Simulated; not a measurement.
# BiBrO (P4/nmm)

Method: DFT PBEsol, scalar-relativistic, plane waves, PAW.

Cutoff 420 eV; k points 8×8×4 on the computed 6-atom cell (Γ-centred); Gaussian smearing, width 0.02 eV; no spin polarisation.

The structure is relaxed at this level of theory with its symmetry kept. Whether it is the stable form of this composition wasn't checked.

```
CELL_PARAMETERS angstrom
3.90598 0.00000 0.00000
0.00000 3.90598 0.00000
0.00000 0.00000 8.28111
ATOMIC_POSITIONS crystal
Bi 0.00000 0.50000 0.15139
Bi 0.50000 0.00000 0.84861
Br 0.00000 0.50000 0.66216
Br 0.50000 0.00000 0.33784
O 0.00000 0.00000 0.00000
O 0.50000 0.50000 0.00000
```

**Question.** Formation energy from the elements' standard states (Br, Hg as crystals; uncorrected)?

**Answer.** -1.180 eV/atom.

**Question.** Kohn–Sham band gap?

**Answer.** 2.12 eV, indirect from (0.000, 0.398, -0.500) to Z.

**Question.** Löwdin character of the top 1 eV of the valence band?

**Answer.** Br 4p 70 %, O 2p 21 %.

**Question.** Löwdin character of the lowest 1 eV of the conduction band?

**Answer.** Bi 6p 71 %, O 2s 9 %.

**Question.** Electron masses at the edge by Cartesian direction of the standard setting (m_e; degenerate bands sorted by energy; no spin-orbit coupling)?

**Answer.** x: 0.24; y: 0.24; z: 2.8.

**Question.** Hole masses at the edge by Cartesian direction of the standard setting (m_e; degenerate bands sorted by energy; no spin-orbit coupling)?

**Answer.** x: 0.72; y: 0.72; z: 2.9.

**Question.** Bader charges (e)?

**Answer.** Bi (2 in the cell) 1.75, Br (2 in the cell) -0.58, O (2 in the cell) -1.17.

Spin-orbit coupling is left out, which matters for the bands of heavy elements.

Cost: 8 runs of about 15 core-minutes in all, on Intel Xeon Processor @ 2.50GHz (Skylake/Cascade Lake) (shared hosts).